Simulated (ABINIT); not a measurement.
A run of ABINIT 10.8.3 (patched build) is set up as follows.

run.abi

```
# Pseudopotentials
pp_dirpath "./"
pseudos "Lu.GGA_PBE-JTH.xml, N.GGA_PBE-JTH.xml"

# Structure
acell 3*1.0 Angstrom
rprim
     0.0000000000     2.3830000000     2.3830000000
     2.3830000000     0.0000000000     2.3830000000
     2.3830000000     2.3830000000     0.0000000000
ntypat 2
znucl 71 7
natom 2
typat 1 2
xcart
     0.0000000000     0.0000000000     0.0000000000
     4.5032173550     4.5032173550     4.5032173550

# Plane-wave basis
ecut 31.0
pawecutdg 53.0
pawxcdev 0

# k points
kptopt 1
ngkpt 10 10 10
nshiftk 1
shiftk 0.0 0.0 0.0

# Exchange and correlation
ixc -120135

# Bands and occupations
nband 19
occopt 3
tsmear 0.05 eV

# SCF cycle
nstep 100
tolvrs 1.0e-9

# Output
iomode 3
prtwf 0
prtden 0
prteig 0
prtebands 0
enunit 1
```

Potentials or basis: JTH PAW PBE v2.0.

Run with:

```bash
$ abinit run.abi > log 2>&1
```

(1) Estimate the band gap on the k mesh.

(2) What does it give for the pressure?

Results:

(1) none (metal or under the smearing width).

(2) -4.0 GPa.

Caveat: the PAW data sets were made with another functional, which shifts forces and pressure a little.

Run time: the AM05 single point behind this (2 atoms in its input) took 2.4 min on one thread of Intel Xeon Platinum 8488C (Sapphire Rapids). The host was shared, so the time is rough.
